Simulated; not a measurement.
EuSe: convergence with k mesh

EuSe:

```
Eu Se
1.0
     0.00000    3.09550    3.09550
     3.09550    0.00000    3.09550
     3.09550    3.09550    0.00000
Eu Se
1 1
Cartesian
  0.0000 0.0000 0.0000
  3.0955 3.0955 3.0955
```

```yaml
Program: an electronic-structure code
Task: convergence study
Functional: PBE
Potentials_or_basis: built-in PAW
Cutoff: "420 eV (not typed: the program's choice for these potentials)"
k_mesh: 2 × 2 × 2
Occupations: gaussian, width 0.05 eV
Spin: collinear spin, ferromagnetic start
Starting_moments: "[7.0, 0.0] μB"
```

These are the settings of the first run; the series varies k mesh, with any setting tied to it.

Hardware: 2 threads of Intel(R) Xeon(R) 6975P-C (Granite Rapids), on a shared host.

Question: The values tried are 2 × 2 × 2, 3 × 3 × 3, 4 × 4 × 4, 6 × 6 × 6, 7 × 7 × 7, 8 × 8 × 8, 10 × 10 × 10, 12 × 12 × 12, loosest first. From which on does the pressure stay within 0.1 GPa of the tightest run that finished?

Answer: From 4 × 4 × 4 on.

```tsv
k mesh	energy less the tightest run, at zero smearing (meV/atom)	pressure (GPa)	absolute moment (μB)	SCF cycles	CPU time (s)	peak memory (GiB)
2 × 2 × 2	257.87	-2.01	7.23	12	1.4	0.37
3 × 3 × 3	36.94	-1.73	7.14	13	1.6	0.37
4 × 4 × 4	4.97	-1.58	7.10	14	2.4	0.4
6 × 6 × 6	0.27	-1.63	7.13	13	3.1	0.42
7 × 7 × 7	0.11	-1.56	7.13	13	3.5	0.43
8 × 8 × 8	-0.15	-1.59	7.13	13	6.3	0.46
10 × 10 × 10	0.04	-1.59	7.13	13	7.9	0.48
12 × 12 × 12	0.00	-1.59	7.13	13	11	0.53
```

Against the tightest run, the energy stays within 1 meV/atom from 6 × 6 × 6 on; the absolute moment stays within 0.02 μB from 6 × 6 × 6 on. Meshes of other sizes hit other points, so gaps and Fermi surfaces needn't settle smoothly. The tightest run that finished is the yardstick and may itself not be fully converged.

Caveat, for the tightest run too: spin-orbit coupling is left out, which moves the levels of the heavy elements; a cell with one magnetic atom can't hold antiferromagnetic order, which such compounds often take; without U or exact exchange the f levels are misplaced, which can close gaps and shift moments and volumes. The state reached can hang on the start; a lower one may exist.
